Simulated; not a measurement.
Structure: SnPbS2 (Pmc2_1) from a database structure, at its r2SCAN+rVV10 minimum. The symmetry is Pmc2_1 (No. 26, orthorhombic); conventional cell a = 4.056 Å, b = 4.341 Å, c = 11.473 Å, 25.25 Å³ an atom. Sn has 3 S at 2.56–2.65 Å; Pb has 6 S at 2.80–3.36 Å; S has 2 Sn at 2.65 Å and 2 Pb at 2.81–3.36 Å; S has 1 Sn at 2.56 Å and 4 Pb at 2.80–3.22 Å.

```cif
data_structure
_symmetry_space_group_name_H-M 'Pmc2_1'
_symmetry_Int_Tables_number 26
_cell_length_a 4.0559
_cell_length_b 4.3415
_cell_length_c 11.4732
_cell_angle_alpha 90.000
_cell_angle_beta 90.000
_cell_angle_gamma 90.000
_cell_volume 202.03
loop_
_atom_site_label
_atom_site_type_symbol
_atom_site_symmetry_multiplicity
_atom_site_Wyckoff_symbol
_atom_site_fract_x
_atom_site_fract_y
_atom_site_fract_z
_atom_site_occupancy
Sn1 Sn 2 b 0.50000 0.37702 0.37429 1
Pb1 Pb 2 a 0.00000 0.13659 0.61471 1
S1 S 2 a 0.00000 0.23355 0.85725 1
S2 S 2 b 0.50000 0.29527 0.15374 1
```

4 runs of a plane-wave code on this cell differ in the functional (and in the settings that go with it). Levels are in eV from each run's valence top; v1 is the last filled band, c1 the first empty one.

Run A, mean stress +0.5 GPa (compression positive):
```tsv
point	v4	v3	v2	v1	c1	c2
Γ	-2.19	-1.82	-0.97	-0.94	1.40	3.40
X	-1.59	-1.38	-0.90	-0.84	1.71	1.77
S	-2.86	-2.71	-2.05	-1.54	3.36	3.45
Y	-1.44	-1.08	-0.53	0.00	1.90	1.93
```

Run B, mean stress +2.1 GPa (compression positive):
```tsv
point	v4	v3	v2	v1	c1	c2
Γ	-1.80	-1.52	-0.74	-0.73	0.97	2.83
X	-1.32	-1.14	-0.80	-0.69	1.28	1.34
S	-2.42	-2.33	-1.67	-1.26	2.80	2.89
Y	-1.26	-0.90	-0.50	0.00	1.45	1.48
```

Run C, mean stress +1.0 GPa (compression positive):
```tsv
point	v4	v3	v2	v1	c1	c2
Γ	-2.00	-1.65	-0.85	-0.84	1.16	3.09
X	-1.46	-1.27	-0.84	-0.78	1.51	1.55
S	-2.60	-2.50	-1.84	-1.39	3.04	3.12
Y	-1.33	-1.00	-0.51	0.00	1.67	1.68
```

Run D, mean stress +0.4 GPa (compression positive):
```tsv
point	v4	v3	v2	v1	c1	c2
Γ	-2.26	-1.87	-1.03	-1.00	2.01	4.04
X	-1.62	-1.42	-0.92	-0.87	2.32	2.38
S	-2.94	-2.79	-2.11	-1.60	4.00	4.10
Y	-1.47	-1.12	-0.54	0.00	2.51	2.54
```

Task: Match the runs to PBE, r2SCAN, HSE06, PBE0.

Result: A is HSE06, B is PBE, C is r2SCAN, D is PBE0. In order of the gap: PBE 0.77, r2SCAN 1.02, HSE06 1.18, PBE0 1.72 eV.

(Simulation; spin polarisation is off.)

Spin-orbit coupling is left out; in compounds of Pb, Bi, Tl or Hg it can lower a gap by up to about 1 eV, split its edges or invert the bands.

The program warns that its thresholds are loose for a hybrid's stress.

The meshes of the hybrids are coarse, so their gaps aren't converged to the digits shown.

Cost: 6 timed runs behind this (inputs of 8 atoms) took 20 s to 3.7 min of wall time each (median 2.2 min), on 4 threads of Arm Neoverse V1. Among them: r2SCAN single point, 20 s; PBE band structure, 27 s; r2SCAN+rVV10 relaxation, 3.3 min; HSE06 single point, 3.6 min; PBE0 single point, 3.7 min. Launch command: `dft run input.yaml --threads 4 --pin off --max-ram 5529MiB --backend cpu --events-out ev --progress --plain --runs-dir out`. Each time covers all that its run computed. The hosts were shared, and the program was a development build.
